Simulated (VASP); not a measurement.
# Al2O3 (P-6m2) in VASP: settings compared

One crystal, Al2O3, is run at these levels: PBE, LDA; tasks: relaxation of cell and atoms, single point.

Everything below comes from runs of VASP 6.6.1. Logs are shortened: lines on timing, memory, paths and dates and some standing lists are left out, and cuts for length are marked.

**1. The structure**

It takes space group P-6m2 (No. 187, hexagonal). Conventional cell: a = 2.884 Å, b = 2.884 Å, c = 9.337 Å, α = 90.00°, β = 90.00°, γ = 120.00°. Al (site symmetry 3m) is surrounded by 3 O at 1.80 Å. O (site symmetry 3m) has 3 Al at 1.80 Å as nearest neighbours. O (site symmetry -6m2) is surrounded by 6 Al at 2.18 Å.

Measurements of this composition are mostly on another form, of space group No. 167.

**2. Relaxation of cell and atoms, PBE, target pressure 30 GPa, at which the enthalpy is minimised**

The input, INCAR:

```
SYSTEM = Al2O3
ALGO = Normal ; EDIFF = 1E-7
EDIFFG = -0.01 ; ENCUT = 600
GGA = PE ; IBRION = 2
ISIF = 3 ; ISMEAR = -1
LASPH = .TRUE. ; LCHARG = .FALSE.
LREAL = .FALSE. ; LWAVE = .FALSE.
NELM = 80 ; NSW = 60
PREC = Accurate ; PSTRESS = 300
SIGMA = 0.05
```

The input, KPOINTS:

```
k-points
0
G
  8 8 3
  0 0 0
```

The input, POSCAR:

```
Al2O3
1.0
    2.8843249483      0.0000000000      0.0000000000
   -1.4421624742      2.4978986780      0.0000000000
    0.0000000000      0.0000000000      9.3367544600
Al O
2 3
Direct
    0.0000000000      0.0000000000      0.8500076700
    0.0000000000      0.0000000000      0.1499923300
    0.3333333333      0.6666666667      0.7776830800
    0.6666666667      0.3333333333      0.0000000000
    0.3333333333      0.6666666667      0.2223169200
```

Potentials or basis: VASP PAW PBE potentials, release 64 (Al, O).

The run is started by

```bash
$ cat potpaw_PBE.64/Al/POTCAR potpaw_PBE.64/O/POTCAR > POTCAR
$ mpirun -np 1 vasp_std > vasp.out
```

OUTCAR:

```text
SYSTEM = Al2O3
   EDIFF = 1E-7
   EDIFFG = -0.01
   ENCUT = 600
   GGA = PE
   IBRION = 2
   ISIF = 3
   ISMEAR = -1
   LASPH = .TRUE.
   LREAL = .FALSE.
   NELM = 80
   NSW = 60
   PREC = Accurate
   PSTRESS = 300

 ion  position               nearest neighbor table
   1  0.000  0.000  0.850-   3 1.80   3 1.80   3 1.80   4 2.18   4 2.18   4 2.18   2 2.80
   2  0.000  0.000  0.150-   5 1.80   5 1.80   5 1.80   4 2.18   4 2.18   4 2.18   1 2.80
   3  0.333  0.667  0.778-   1 1.80   1 1.80   1 1.80
   4  0.667  0.333  0.000-   1 2.18   2 2.18   1 2.18   2 2.18   1 2.18   2 2.18
   5  0.333  0.667  0.222-   2 1.80   2 1.80   2 1.80

  LATTYP: Found a hexagonal cell.
 ALAT       =     2.8843249483
 C/A-ratio  =     3.2370674689

  Lattice vectors:

 A1 = (   2.8843249483,   0.0000000000,   0.0000000000)
 A2 = (  -1.4421624742,   2.4978986780,   0.0000000000)
 A3 = (   0.0000000000,   0.0000000000,   9.3367544600)

Analysis of symmetry for initial positions (statically):
=====================================================================
 Subroutine PRICEL returns:
 Original cell was already a primitive cell.

 Routine SETGRP: Setting up the symmetry group for a
 hexagonal supercell.

 Subroutine GETGRP returns: Found 12 space group operations
 (whereof 12 operations were pure point group operations)
 out of a pool of 24 trial point group operations.

The static configuration has the point symmetry D_3h.

Analysis of symmetry for dynamics (positions and initial velocities):
=====================================================================
 Subroutine PRICEL returns:
 Original cell was already a primitive cell.

 Routine SETGRP: Setting up the symmetry group for a
 hexagonal supercell.

 Subroutine GETGRP returns: Found 12 space group operations
 (whereof 12 operations were pure point group operations)
 out of a pool of 24 trial point group operations.

The dynamic configuration has the point symmetry D_3h.

 Subroutine INISYM returns: Found 12 space group operations
 (whereof 12 operations are pure point group operations),
 and found     1 'primitive' translations

----------------------------------------------------------------------------------------

                                     Primitive cell

  volume of cell :      67.2690

  direct lattice vectors                    reciprocal lattice vectors
     2.884324948  0.000000000  0.000000000     0.346701574  0.200168247  0.000000000
    -1.442162474  2.497898678  0.000000000     0.000000000  0.400336494  0.000000000
     0.000000000  0.000000000  9.336754460     0.000000000  0.000000000  0.107103598

  length of vectors
     2.884324948  2.884324948  9.336754460     0.400336494  0.400336494  0.107103598

  position of ions in fractional coordinates (direct lattice)
     0.000000000  0.000000000  0.850007670
     0.000000000  0.000000000  0.149992330
     0.333333333  0.666666667  0.777683080
     0.666666667  0.333333333  0.000000000
     0.333333333  0.666666667  0.222316920

  ion indices of the primitive-cell ions
   primitive index   ion index
                 1           1
                 2           2
                 3           3
                 4           4
                 5           5

----------------------------------------------------------------------------------------

 KPOINTS: k-points

Automatic generation of k-mesh.
 Grid dimensions read from file:
 generate k-points for:    8    8    3

 Generating k-lattice:

  Cartesian coordinates                     Fractional coordinates (reciprocal lattice)
     0.043337697  0.025021031  0.000000000     0.125000000  0.000000000  0.000000000
     0.000000000  0.050042062  0.000000000     0.000000000  0.125000000  0.000000000
     0.000000000  0.000000000  0.035701199     0.000000000  0.000000000  0.333333333

  Length of vectors
     0.050042062  0.050042062  0.035701199

  Shift w.r.t. Gamma in fractional coordinates (k-lattice)
     0.000000000  0.000000000  0.000000000

 Subroutine IBZKPT returns following result:
 ===========================================

 Found     20 irreducible k-points:

 Following reciprocal coordinates:
            Coordinates               Weight
  0.000000  0.000000  0.000000      1.000000
  0.125000 -0.000000  0.000000      6.000000
  0.250000 -0.000000  0.000000      6.000000
  0.375000  0.000000  0.000000      6.000000
  0.500000 -0.000000  0.000000      3.000000
  0.125000  0.125000  0.000000      6.000000
[... 12 lines left out ...]
  0.250000  0.250000  0.333333     12.000000
  0.375000  0.250000  0.333333     12.000000
   k-points           NKPTS =     20   k-points in BZ     NKDIM =     20   number of bands    NBANDS=     16
   number of dos      NEDOS =    301   number of ions     NIONS =      5
   total plane-waves  NPLWV =  46080
   dimension x,y,z NGX =    24 NGY =   24 NGZ =   80
   dimension x,y,z NGXF=    48 NGYF=   48 NGZF=  160
   ions per type =               2   3
   NGX,Y,Z   is equivalent  to a cutoff of  13.83, 13.83, 14.24 a.u.
   NGXF,Y,Z  is equivalent  to a cutoff of  27.67, 27.67, 28.49 a.u.
 SYSTEM =  Al2O3
   PREC   = accura    normal or accurate (medium, high low for compatibility)
   ISTART =      0    job   : 0-new  1-cont  2-samecut
   ICHARG =      2    charge: 1-file 2-atom 10-const
   ISPIN  =      1    spin polarized calculation?
   LNONCOLLINEAR =      F non collinear calculations
   LSORBIT =      F    spin-orbit coupling
   LASPH  =      T    aspherical Exc in radial PAW
   ENCUT  =  600.0 eV  44.10 Ry    6.64 a.u.   5.76  5.76 18.65*2*pi/ulx,y,z
   NELM   =     80;   NELMIN=  2; NELMDL= -5     # of ELM steps
   EDIFF  = 0.1E-06   stopping-criterion for ELM
   LREAL  =      F    real-space projection
   EDIFFG = -.1E-01   stopping-criterion for IOM
   NSW    =     60    number of steps for IOM
   IBRION =      2    ionic relax: 0-MD 1-quasi-New 2-CG
   NFREE  =      1    steps in history (QN), initial steepest desc. (CG)
   ISIF   =      3    stress and relaxation
   ISYM   =      2    0-nonsym 1-usesym 2-fastsym
   POTIM  = 0.5000    time-step for ionic-motion
   TEBEG  =    0.0;   TEEND  =   0.0 temperature during run
   PSTRESS=  300.0 pullay stress
   NELECT =      24.0000    total number of electrons
   NUPDOWN=      -1.0000    fix difference up-down
   EMIN   =  10.00;   EMAX   =-10.00  energy-range for DOS
   EFERMI =   0.00;   METHOD = LEGACY
   ISMEAR =    -1;   SIGMA  =   0.05  broadening in eV -4-tet -1-fermi 0-gaus
   EFERMI_NEDOS =   21; number of points for ismear=-14 and -15
   IALGO  =     38    algorithm
   IMIX   =      4    mixing-type and parameters
     AMIX     =   0.40;   BMIX     =  1.00
     AMIX_MAG =   1.60;   BMIX_MAG =  1.00
  volume/ion in A,a.u.               =      13.45        90.79
  Fermi-wavevector in a.u.,A,eV,Ry     =   1.161111  2.194181 18.343074  1.348178
  Thomas-Fermi vector in A             =   2.297686
   LORBIT       =      0    0 simple, 1 ext, 2 COOP (PROOUT), +10 PAW based schemes
   GGA     = PE    functional components
   LHFCALC =     F    Hartree Fock is set to
   AEXX    =    0.0000 exact exchange contribution
   IVDW    =     0    specifies the selected vdW correction
   LEPSILON=     F    determine dielectric tensor
   LRPA    =     F    only Hartree local field effects (RPA)
 conjugate gradient relaxation of ions
 non-spin polarized calculation
  energy-cutoff  :      600.00
  volume of cell :       67.27
 maximum number of plane-waves:      2252
 NGX is ok and might be reduce to    24
   NGX = 11   NGY = 11   NGZ = 37

--------------------------------------- Ionic step        1  -------------------------------------------

 number of electron      23.9999993 magnetization

 Free energy of the ion-electron system (eV)
  ---------------------------------------------------
  ext. energy  EPLUGINS =         0.00000000
  ---------------------------------------------------
  free energy    TOTEN  =       -36.39408349 eV

  energy without entropy =      -36.39408349  energy(sigma->0) =      -36.39408349

------------------------ aborting loop because EDIFF is reached ----------------------------------------

  FORCE on cell =-STRESS in cart. coord.  units (eV):
  Direction    XX          YY          ZZ          XY          YZ          ZX
  --------------------------------------------------------------------------------------
  -------------------------------------------------------------------------------------
  Total       -0.0156990     -0.0156990     -0.1131946      0.0000000      0.0000000      0.0000000
  in kB       -0.3739112     -0.3739112     -2.6960102      0.0000000      0.0000000      0.0000000
  external PRESSURE =    -301.1479442 kB  Pullay stress =     300.0000000 kB
[... 102 lines left out ...]
  FREE ENERGIE OF THE ION-ELECTRON SYSTEM (eV)
  ---------------------------------------------------
  free  energy   TOTEN  =       -35.7073810073 eV

  energy  without entropy=      -35.7073810073  energy(sigma->0) =      -35.70738101

  enthalpy is  TOTEN    =       -24.8193020431 eV   P V=       10.8880789642

 E-fermi :   3.8145     XC(G=0):  -9.6422

 val. band max:        2.6262479952   @ k =   0.1250  -0.0000   0.0000
 cond. band min:       7.9936057024   @ k =   0.0000   0.0000   0.0000
 fundamental gap:      5.3673577072
 Fermi energy:         3.8145214918

 k-point     1 :       0.0000    0.0000    0.0000
  band No.  band energies     occupation
      1     -18.1379      2.00000
      2     -15.3598      2.00000
      3     -14.3973      2.00000
      4      -3.6079      2.00000
      5      -0.0259      2.00000
      6      -0.0259      2.00000
[... 8 lines left out ...]
     15      12.6724      0.00000
     16      13.4402      0.00000
[... 344 lines left out ...]
  band No.  band energies     occupation
      1     -15.9069      2.00000
      2     -13.8037      2.00000
      3     -13.7475      2.00000
      4      -4.7854      2.00000
      5      -3.5651      2.00000
      6      -3.2010      2.00000
[... 8 lines left out ...]
     15      14.4679      0.00000
     16      15.7741      0.00000

[... ionic steps 4 to 16 ...]

--------------------------------------- Ionic step       17  -------------------------------------------

 number of electron      24.0000001 magnetization

------------------------ aborting loop because EDIFF is reached ----------------------------------------

  FORCE on cell =-STRESS in cart. coord.  units (eV):
  Direction    XX          YY          ZZ          XY          YZ          ZX
  --------------------------------------------------------------------------------------
  -------------------------------------------------------------------------------------
  Total        8.0910578      8.0910578      8.0971394     -0.0000000     -0.0000000      0.0000000
  in kB      300.9382535    300.9382535    301.1644529     -0.0000000     -0.0000000      0.0000000
  external PRESSURE =       1.0136533 kB  Pullay stress =     300.0000000 kB
[... 67 lines left out ...]
  enthalpy is  TOTEN    =       -27.6024641618 eV   P V=        8.0659502678

--------------------------------------- Ionic step       19  -------------------------------------------

 number of electron      24.0000001 magnetization

 Free energy of the ion-electron system (eV)
  ---------------------------------------------------
  ext. energy  EPLUGINS =         0.00000000
  ---------------------------------------------------
  free energy    TOTEN  =       -35.67202117 eV

  energy without entropy =      -35.67202117  energy(sigma->0) =      -35.67202117

 E-fermi :   7.6189     XC(G=0): -11.4450

 val. band max:        6.4969241793   @ k =   0.1250  -0.0000   0.0000
 cond. band min:      11.3267908127   @ k =   0.0000   0.0000   0.0000
 fundamental gap:      4.8298666335
 Fermi energy:         7.6189224731

 k-point     1 :       0.0000    0.0000    0.0000
  band No.  band energies     occupation
      1     -13.9793      2.00000
      2     -12.1941      2.00000
      3     -11.3785      2.00000
      4       0.3769      2.00000
      5       2.5202      2.00000
      6       4.0539      2.00000
[... 8 lines left out ...]
     15      15.9784      0.00000
     16      20.1074      0.00000
[... 391 lines left out ...]
  FREE ENERGIE OF THE ION-ELECTRON SYSTEM (eV)
  ---------------------------------------------------
  free  energy   TOTEN  =       -35.6720211702 eV

  energy  without entropy=      -35.6720211702  energy(sigma->0) =      -35.67202117

  enthalpy is  TOTEN    =       -27.6024980333 eV   P V=        8.0695231370

 reached required accuracy - stopping structural energy minimisation
```

Wall time 8.9 min (1 thread of Intel Xeon Platinum 8259CL at 2.50GHz (Skylake/Cascade Lake), shared host); peak memory 0.21 GiB.

What came out:

| Item | Value |
| --- | --- |
| Free energy | -35.6720 eV |
| Relaxed volume | 8.62 Å³/atom |
| Relaxed cell | a = 2.770 Å, b = 2.770 Å, c = 6.484 Å, α = 90.00°, β = 90.00°, γ = 120.00° |
| Space group after relaxing (to 0.05 Å) | P-6m2 (No. 187) |
| Energy change on relaxing (the enthalpy is what falls) | +144.4 meV/atom |
| Ionic steps | 19 |
| Pressure after relaxing | 30.0 GPa |
| Largest force after relaxing | 0.007 eV/Å |
| Band gap on the k mesh | 4.83 eV, indirect (least direct gap 4.89 eV) |

Forces in eV/Å, atoms in the order of the input:
```
Al   0.000  0.000 -0.001
Al   0.000  0.000  0.001
O    0.000  0.000  0.007
O    0.000  0.000  0.000
O    0.000  0.000 -0.007
```

Step by step:
```tsv
step	energy change (eV)	largest force (eV/Å)	pressure (GPa)	volume (Å³)
1	0.0000	0.0097	-0.11	67.27
2	5.8802	7.9576	120.61	45.53
3	0.6867	2.1064	27.50	58.15
4	0.7706	2.2507	29.52	57.68
5	1.0158	3.1921	30.12	54.80
6	0.9708	2.8614	30.00	55.03
7	0.9184	2.7899	29.84	53.70
8	0.8383	2.6987	30.66	49.70
9	1.2669	2.7958	42.46	41.64
10	0.8456	3.0686	22.48	44.39
11	0.7747	0.2379	31.94	42.84
12	0.7791	0.2170	32.12	42.82
13	0.6598	0.3311	26.54	43.47
14	0.7239	0.0189	29.70	43.09
15	0.7212	0.0446	29.92	43.10
16	0.7213	0.0415	29.91	43.10
17	0.7258	0.0208	30.10	43.08
18	0.7257	0.0207	30.10	43.08
19	0.7221	0.0071	30.04	43.10
```

Final structure:
```
Al O
1.0
     2.77027    0.00000    0.00000
    -1.38513    2.39912    0.00000
     0.00000    0.00000    6.48431
Al O
2 3
Cartesian
  0.0000 0.0000 5.1446
  0.0000 0.0000 1.3397
  0.0000 1.5994 4.4574
  1.3851 0.7997 0.0000
  0.0000 1.5994 2.0269
```

Caveat: the cell is relaxed towards a set pressure, so the enthalpy falls and the energy may rise; the volume moved by over 15 % at a fixed basis, so the end points are rough; an odd mesh through Γ misses points on the zone boundary, where band edges often lie.

**3. Single point, LDA**

The input, INCAR:

```
PREC = Accurate ; ENCUT = 900
EDIFF = 1E-8 ; ISMEAR = 0
SIGMA = 0.05 ; LREAL = F
LASPH = T ; NELM = 100
ALGO = Normal ; ISIF = 2
LWAVE = F ; LCHARG = F
NBANDS = 20 ; ADDGRID = F
```

The input, KPOINTS:

```
regular mesh
0
Gamma
  13 13 4
```

The input, POSCAR:

```
Al2O3
1.0
    2.8843249483      0.0000000000      0.0000000000
   -1.4421624742      2.4978986780      0.0000000000
    0.0000000000      0.0000000000      9.3367544600
Al O
2 3
Direct
    0.0201740000      0.0015410000      0.8459560000
   -0.0106190000      0.0116930000      0.1469690000
    0.3593880000      0.6969930000      0.7784420000
    0.6720950000      0.3356920000      0.0006800000
    0.2965360000      0.6254120000      0.2118800000
```

Potentials or basis: VASP PAW LDA potentials, release 64 (Al, O).

The run is started by

```bash
$ cat potpaw_LDA.64/Al/POTCAR potpaw_LDA.64/O/POTCAR > POTCAR
$ mpirun -np 1 vasp_std > vasp.out
```

It took 10 min on 1 thread of AMD EPYC 9R45 (Zen 5), shared host; peak memory 0.79 GiB.

Results (log left out):

| Property | Result |
| --- | --- |
| Free energy | -39.8414 eV |
| Pressure | -1.6 GPa |
| Largest force | 3.670 eV/Å |
| Band gap on the k mesh | 4.80 eV, indirect (least direct gap 5.10 eV) |

Forces in eV/Å, atoms in the order of the input:
```
Al  -0.475  1.132  1.138
Al  -0.065 -3.230 -1.337
O    0.546 -1.254 -0.304
O   -0.133 -0.096 -0.751
O    0.127  3.447  1.253
```

Stress tensor (GPa, compression positive):
```
-4.56 -0.52 -0.68
-0.52  0.76  7.98
-0.68  7.98 -0.93
```

Levels at points of the mesh, in eV from the valence-band top:
| k point | band 8 | band 9 | band 10 | band 11 | band 12 | band 13 | band 14 | band 15 | band 16 | band 17 |
| --- | --- | --- | --- | --- | --- | --- | --- | --- | --- | --- |
| (0.00, 0.00, 0.00) | -1.71 | -1.46 | -0.46 | -0.35 | -0.30 | 4.80 | 7.18 | 7.50 | 8.85 | 12.38 |
| (0.00, 0.00, 0.50) | -1.71 | -1.46 | -0.47 | -0.37 | -0.32 | 4.98 | 6.62 | 7.76 | 9.18 | 12.02 |

Caveat: an odd mesh through Γ misses points on the zone boundary, where band edges often lie.
